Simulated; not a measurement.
# ZnPd: what symmetry allows forces and stress to be

```xyz
2
Lattice="2.8089 0.0000 0.0000 0.0000 2.8089 0.0000 0.0000 0.0000 3.1916" Properties=species:S:1:pos:R:3 pbc="T T T"
Zn    1.4044    1.4044    1.7389
Pd    0.0000    0.0000   -0.1431
```

Level of theory: DFT PBE, scalar-relativistic, plane waves, PAW.

Settings: cutoff 420 eV, Γ-centred mesh 14×14×12 on the computed 2-atom cell, Gaussian smearing of 0.10 eV; no spin polarisation.

This distorted cell has space group P4mm, with 8 operations.

Question: Without a calculation: in which directions can each atom feel a force?

Answer: A force must be left unchanged by every operation that keeps its atom in place, so it lies in the space that those operations leave fixed. Atoms that the group maps onto each other feel forces of one size.
| atom | site symmetry | operations at the site | equivalent to atom | allowed force (Cartesian) |
| --- | --- | --- | --- | --- |
| Zn1 | 4mm | 8 | 1 | along (0.00, 0.00, 1.00) |
| Pd2 | 4mm | 8 | 2 | along (0.00, 0.00, 1.00) |

That leaves 2 independent force components of 6, tied by 1 condition that the forces sum to zero, so 1 remains. A relaxation in this cell that keeps the symmetry moves the atoms in these directions alone.

Question: And the stress tensor?

Answer: It must be invariant under the point group, which leaves 2 independent components: yz, xz, xy vanish; xx = yy.

Question: Do the computed values obey this?

Answer: Yes. Forces (eV/Å):
```
Zn1  0.000  0.000 -3.062
Pd2  0.000  0.000  3.062
```

Stress (GPa, compression positive, xx yy zz yz xz xy): 39.12 39.12 32.11 0.00 0.00 0.00. The program imposes the same operations on density, forces and stress, so this confirms the analysis and is no independent test of the calculation.

Timing: the PBE single point behind this (2 atoms in its input) needed 7.3 s (wall time) on one thread (processor not recorded). The program was a development build.
